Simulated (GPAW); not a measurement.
# GaGeTe (P1) in GPAW: single point with PBEsol

Aim: the single point of GaGeTe with PBEsol.

Program: GPAW 26.7.0. These are calculated values, not measurements. Logs are shortened: lines on timing, memory, paths and dates and some standing lists are left out, and cuts for length are marked. The log counts tension as positive stress, the text compression.

### Step 1. The cell of the first run

The typed cell holds 6 atoms: a = 12.233 Å, b = 12.233 Å, c = 12.233 Å, α = 19.16°, β = 19.16°, γ = 19.16°.

The cell is a database's computed one.

### Step 2. Single point, PBEsol (atoms moved at random, drawn with an rms of 0.05 Å)

run.py

```python
from ase import Atoms
from ase.dft.bandgap import bandgap
from ase.io import write
from ase.units import GPa
from ase.parallel import parprint
from gpaw import GPAW, PW, setup_paths

setup_paths.insert(0, '.')

atoms = Atoms(['Te', 'Te', 'Ge', 'Ge', 'Ga', 'Ga'],
              cell=[[2.0360825463, 1.1755328062, 12.0049082522],
                    [-2.0360825463, 1.1755328062, 12.0049082522],
                    [0.0, -2.3510656124, 12.0049082522]],
              scaled_positions=[[0.884035, 0.889684, 0.888964],
                                [0.110914, 0.112615, 0.118584],
                                [0.676049, 0.684224, 0.671777],
                                [0.317857, 0.329169, 0.321663],
                                [0.726974, 0.740026, 0.769335],
                                [0.254908, 0.257919, 0.252746]],
              pbc=True)

calc = GPAW(mode=PW(600),
            xc='PBEsol',
            kpts={'size': (8, 8, 8), 'gamma': True},
            occupations={'name': 'fermi-dirac', 'width': 0.05},
            nbands=27,
            convergence={'density': 1e-05, 'energy': 1e-05},
            maxiter=150,
            txt='gpaw.txt')
atoms.calc = calc
energy = atoms.get_potential_energy()
forces = atoms.get_forces()
stress = atoms.get_stress()
calc.write('gs.gpw')
write('result.traj', atoms)
parprint(f'Energy: {energy:.6f} eV')
parprint('Forces (eV/A):')
parprint(forces.round(4))
parprint('Stress (GPa):', (stress / GPa).round(3))
parprint('Fermi level:', round(calc.get_fermi_level(), 4), 'eV')
parprint(f'Gap: {bandgap(calc)[0]:.4f} eV, direct: {bandgap(calc, direct=True)[0]:.4f} eV')
```

Potentials or basis: PAW data sets generated in the run's folder for this functional, pw.

The run is started by

```bash
> gpaw-setup -f PBEsol Ga Ge Te
> OMP_NUM_THREADS=1 mpirun -n 4 gpaw python run.py
```

gpaw.txt:

```text
__  _  _
 | _ |_)|_||  |
 |__||  | ||/\| - 26.7.0

Input parameters:
  mode=PW(ecut=600.0),
  convergence={'density': 1e-05, 'energy': 1e-05},
  kpts=MonkhorstPack(size=(8, 8, 8), gamma=True),
  maxiter=150,
  nbands=27,
  occupations=Occupations(name='fermi-dirac', width=0.05),
  xc=XC(name='PBEsol')

Diagonalizing LCAO Hamiltonian
Converting LCAO to pw mode

        Te

       Ga

        Ge

        Ge

        Ga

        Te

Atoms  # Å, Bohr magnetons
|   | symbol |         x |         y |         z |    initial magnetic moments |
|---|--------|-----------|-----------|-----------|-----------------------------|
| 0 |     Te | -0.011502 | -0.004948 | 31.965265 | ( 0.0000,  0.0000,  0.0000) |
| 1 |     Te | -0.003463 | -0.016033 |  4.107035 | ( 0.0000,  0.0000,  0.0000) |
| 2 |     Ge | -0.016645 |  0.019654 | 24.394574 | ( 0.0000,  0.0000,  0.0000) |
| 3 |     Ge | -0.023032 |  0.004349 | 11.629023 | ( 0.0000,  0.0000,  0.0000) |
| 4 |     Ga | -0.026575 | -0.084250 | 26.846996 | ( 0.0000,  0.0000,  0.0000) |
| 5 |     Ga | -0.006131 |  0.008623 |  9.190634 | ( 0.0000,  0.0000,  0.0000) |

Unit cell  # Å
| periodic |         x |         y |         z |   lengths |    angles |
|----------|-----------|-----------|-----------|-----------|-----------|
|      yes |  2.036083 |  1.175533 | 12.004908 | 12.232961 | 19.162066 |
|      yes | -2.036083 |  1.175533 | 12.004908 | 12.232961 | 19.162066 |
|      yes |  0.000000 | -2.351066 | 12.004908 | 12.232961 | 19.162066 |

Number of symmetries: 1
Symmetry operations  # r_c * U_cc + t_c -> r_c
|   | kind |            matrix            |
|---|------|------------------------------|
| 0 |  E   |  1, 0, 0,  0, 1, 0,  0, 0, 1 |

BZ-sampling:
  Number of BZ points: 512
  Number of IBZ points: 260

  Monkhorst-Pack size: [8, 8, 8]
  Monkhorst-Pack shift: [0.0625, 0.0625, 0.0625]

K-points  # in reciprocal-cell coordinates
|     |                                coordinates |     weight |
|-----|--------------------------------------------|------------|
|   0 | (  0.00000000,   0.00000000,   0.00000000) | 0.00195312 |
|   1 | (  0.00000000,   0.00000000,   0.12500000) | 0.00390625 |
|   2 | (  0.00000000,   0.00000000,   0.25000000) | 0.00390625 |
|   3 | (  0.00000000,   0.00000000,   0.37500000) | 0.00390625 |
|   4 | (  0.00000000,   0.00000000,   0.50000000) | 0.00195312 |
|   5 | (  0.00000000,   0.12500000,  -0.37500000) | 0.00390625 |
|   6 | (  0.00000000,   0.12500000,  -0.25000000) | 0.00390625 |
|   7 | (  0.00000000,   0.12500000,  -0.12500000) | 0.00390625 |
|   8 | (  0.00000000,   0.12500000,   0.00000000) | 0.00390625 |
|   9 | (  0.00000000,   0.12500000,   0.12500000) | 0.00390625 |
| ... |                                            |            |
| 259 | (  0.50000000,   0.50000000,   0.50000000) | 0.00195312 |

Plane wave coefficients: 5781
Cutoff: 600.0 eV

Spin-components: 1 (collinear spins)
Bands:           27
Projectors:      30
Spin-degeneracy: 2
Datatype:        complex128

Parallelization:
  kpt:    4
  domain: 1
  band:   1

Density:
  Valence electrons: 26.0
  Components: 1
  Grid points: [70 70 70]
  Charge: 0.0  # |e|

Potential:
  Grid points: [70 70 70]

species:
  Te:
    name:    Tellurium
    Z:       52.0
    valence: 6
    core:    46
    charge:  0.0  # [|e|]
    compensation charges:
      type: gauss
      rc: 0.36  # [Å]
      lmax: 2
    cutoffs:
      filter: 2.09  # [Å]
      core: 3.17  # [Å]
    projectors
    | kind |    occ | energy [eV] | rcut [Å] |
    |------|--------|-------------|----------|
    |   5s |  2.000 |     -15.132 |    1.180 |
    |   5p |  4.000 |      -5.970 |    1.196 |
    |    s |        |      12.080 |    1.180 |
    |    p |        |      21.241 |    1.196 |
    |    d |        |       0.000 |    1.238 |

    Using partial waves for Te as LCAO basis

  Ge:
    name:    Germanium
    Z:       32.0
    valence: 4
    core:    28
    charge:  0.0  # [|e|]
    compensation charges:
      type: gauss
      rc: 0.32  # [Å]
      lmax: 2
    cutoffs:
      filter: 1.77  # [Å]
      core: 3.42  # [Å]
    projectors
    | kind |    occ | energy [eV] | rcut [Å] |
    |------|--------|-------------|----------|
    |   4s |  2.000 |     -11.738 |    1.005 |
    |   4p |  2.000 |      -3.898 |    1.005 |
    |    s |        |      15.473 |    1.005 |
    |    p |        |      23.314 |    1.005 |
    |    d |        |       0.000 |    1.005 |

    Using partial waves for Ge as LCAO basis

  Ga:
    name:    Gallium
    Z:       31.0
    valence: 3
    core:    28
    charge:  0.0  # [|e|]
    compensation charges:
      type: gauss
      rc: 0.37  # [Å]
      lmax: 2
    cutoffs:
      filter: 2.06  # [Å]
      core: 4.17  # [Å]
    projectors
    | kind |    occ | energy [eV] | rcut [Å] |
    |------|--------|-------------|----------|
    |   4s |  2.000 |      -8.959 |    1.164 |
    |   4p |  1.000 |      -2.572 |    1.164 |
    |    s |        |      18.252 |    1.164 |
    |    p |        |      24.640 |    1.164 |
    |    d |        |       0.000 |    1.164 |

    Using partial waves for Ga as LCAO basis

Reference energy: -589224.207820  # eV

eigensolver:
  PPCG
  Converge bands: occupied
  niter=2

density mixing:
  MSR1-Mixer
  Pratt-step length: 0.05
  Maximum mixing coefficient: 0.75
  Old densities: 10
  SVD Regularization: 0.005
  Good broyden scale: 1.0
  Trust region scale: 1.0
  Backstep threshold: 4.0
  History deletion threshold: 6.0
  Fourier metric: weight=20.0, sigma=0.015

occupation numbers:
  Fermi-Dirac:
    width: 0.0500  # eV

poisson solver:
  ecut: 4800.0  # eV

xc functional:
  name: PBEsol with 2 nearest neighbor stencil

convergence criteria:
- Maximum integral of absolute [dens]ity change: 1e-05 electrons / valence electron
- Maximum [total energy] change in last 3 cyles: 1e-05 eV / valence electron
- Maximum integral of absolute [eigenst]ate change: 4e-08 eV^2 / valence electron
maximum number of iterations: 150

SCF iterations
|iter     | |      energy | eigst |  dens |
|---------|-|-------------|-------|-------|
|iter:   1| |  -25.216723 | -0.37 |       |
|iter:   2| |  -25.142605 | -2.25 | -0.99 |
|iter:   3| |  -25.220575 | -2.45 | -1.02 |
|iter:   4| |  -24.948836 | -2.65 | -1.26 |
|iter:   5| |  -24.945777 | -4.03 | -1.96 |
|iter:   6| |  -24.945948 | -5.17 | -2.57 |
|iter:   7| |  -24.945953c| -5.96 | -3.00 |
|iter:   8| |  -24.945943c| -6.48 | -3.36 |
|iter:   9| |  -24.945941c| -7.26 | -3.63 |
|iter:  10| |  -24.945941c| -7.65c| -4.36 |
|iter:  11| |  -24.945941c| -8.18c| -4.81 |
|iter:  12| |  -24.945941c| -8.61c| -5.21c|

Converged in 12 steps
Energy contributions relative to reference atoms: (reference = -589224.207820)

Energy contributions:
  Kinetic:          61.324817
  Coulomb:         -56.047338
  Zero:              0.302863
  External:          0.000000
  Xc:              -30.526059
  Entropy:          -0.000450
  Spinorbit:         0.000000
  ----------------------------
  Free energy:     -24.946166
  Extrapolated:    -24.945941

dipole moment: (-0.458150, -0.550685, 1.162636)  # |e|*Ang

Fermi level: 4.627
Eigenvalues  # (at kpt = [0.000, 0.000, 0.000])
| band index |      eig [eV] | occ [0-2] |
|------------|---------------|-----------|
|          0 |        -8.139 |     2.000 |
|        ... |               |           |
|          5 |         1.886 |     2.000 |
|          6 |         3.168 |     2.000 |
|          7 |         3.273 |     2.000 |
|          8 |         3.320 |     2.000 |
|          9 |         3.531 |     2.000 |
|         10 |         3.552 |     2.000 |
|         11 |         3.768 |     2.000 |
|         12 |         3.881 |     2.000 |
|         13 |         4.850 |     0.023 |
|         14 |         5.713 |     0.000 |
|         15 |         6.105 |     0.000 |
|         16 |         7.152 |     0.000 |
|         17 |         7.272 |     0.000 |
|         18 |         8.074 |     0.000 |
|         19 |         8.244 |     0.000 |
|         20 |         8.403 |     0.000 |
|        ... |               |           |
|         26 |        12.026 |     0.000 |

Gap: 0.111 eV
Transition (v -> c):
  (s=0, k=259, n=12, [0.50, 0.50, 0.50]) -> (s=0, k=259, n=13, [0.50, 0.50, 0.50])
No difference between direct/indirect transitions

Forces  # eV/Ang
|        x |        y |        z |
|----------|----------|----------|
|  0.02382 |  0.06563 | -0.18965 |  # Te   0
| -0.13491 | -0.29260 | -0.00303 |  # Te   1
| -0.06319 | -0.18770 |  0.26797 |  # Ge   2
|  0.07245 |  0.14638 | -0.14998 |  # Ge   3
|  0.13582 |  0.34574 | -0.02931 |  # Ga   4
| -0.03399 | -0.07744 |  0.10403 |  # Ga   5

Stress tensor  # eV/Ang^3
|         x |         y |        z |
|-----------|-----------|----------|
| -0.000157 | -0.000868 | 0.001261 |
| -0.000868 |  0.003624 | 0.002315 |
|  0.001261 |  0.002315 | 0.000428 |

# Writing to gs.gpw (mode='')
```

Wall time 9.7 min (4 MPI ranks of Intel Xeon 6975P-C (Granite Rapids), shared host); peak memory 0.89 GiB.

Results:

```
Free energy            : -24.9462 eV
Pressure               : -0.2 GPa
Largest force          : 0.373 eV/Å
Band gap on the k mesh : 0.11 eV, direct
```

Forces in eV/Å, atoms in the order of the input:
```
Te   0.024  0.066 -0.190
Te  -0.135 -0.293 -0.003
Ge  -0.063 -0.188  0.268
Ge   0.072  0.146 -0.150
Ga   0.136  0.346 -0.029
Ga  -0.034 -0.077  0.104
```

Caveat: spin-orbit coupling is left out, which moves the levels of the heavy elements; the program warned that so skewed a cell can give wrong results.
